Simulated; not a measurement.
Set up this calculation, as the native input.

```yaml
Task: projected density of states
Functional: PBEsol
Potentials_or_basis: built-in PAW
Cutoff: "420 eV (not typed: the program's choice for these potentials)"
k_mesh: 5 × 5 × 5
Occupations: fermi-dirac, width 0.05 eV
Spin: no spin polarisation
Hubbard_terms: La f U = 6 eV
Hubbard_projectors: ortho-atomic (the default)
Double_counting: fll (the default)
```

La3AlN:

```
CELL_PARAMETERS angstrom
5.09752 0.00000 0.00000
0.00000 5.09752 0.00000
0.00000 0.00000 5.09752
ATOMIC_POSITIONS crystal
La 0.50000 0.00000 0.50000
La 0.00000 0.50000 0.50000
La 0.50000 0.50000 0.00000
Al 0.00000 0.00000 0.00000
N 0.50000 0.50000 0.50000
```

The cell comes from a database or a generator and needn't be the stable form of this composition.

The input as run:

input.yaml

```yaml
crystal:
  lattice:
    - [5.0975180767, 0.0, 0.0]
    - [0.0, 5.0975180767, 0.0]
    - [0.0, 0.0, 5.0975180767]
  atoms:
    - { symbol: La, position: [0.5, 0.0, 0.5] }
    - { symbol: La, position: [0.0, 0.5, 0.5] }
    - { symbol: La, position: [0.5, 0.5, 0.0] }
    - { symbol: Al, position: [0.0, 0.0, 0.0] }
    - { symbol: "N", position: [0.5, 0.5, 0.5] }
hamiltonian:
  xc: pbesol
  pseudopotentials: { kind: paw }
  hubbard: { sites: [{ species: La, l: f, u_eff: 6.0 }] }
kpoints:
  mp_grid: { grid: [5, 5, 5] }
scf:
  occupations: { method: fermi_dirac, width: 0.05 }
  n_extra_bands: 12
output:
  forces: true
  stress: true
  eigenvalues: true
  dos: { projected: true, de: 0.05, nscf_kmesh: { grid: [8, 8, 8] } }
```

Potentials or basis: built-in PAW.

Launch:

```console
$ dft run input.yaml --threads 2 --pin off --max-ram 5632MiB --backend cpu --events-out ev --progress --plain --runs-dir out
```

Results of the run:

| Property | Result |
| --- | --- |
| Pressure | -0.5 GPa |
| Band gap on the k mesh | none (metal or under the smearing width) |
| Density of states at the Fermi level | 2.08 states/eV per cell |

Caveat: the magnetic or orbital state may not be the lowest; U without spin polarisation on a metal has little footing; the PAW data sets come from PBE, with cores solved anew for the run's functional, which leaves a small shift of forces and pressure; the density of states is complete only up to the lowest level of the last band computed.

It took 3.5 s on 2 threads of Intel(R) Xeon(R) 6975P-C (Granite Rapids), on a shared host, peak memory 0.54 GiB.
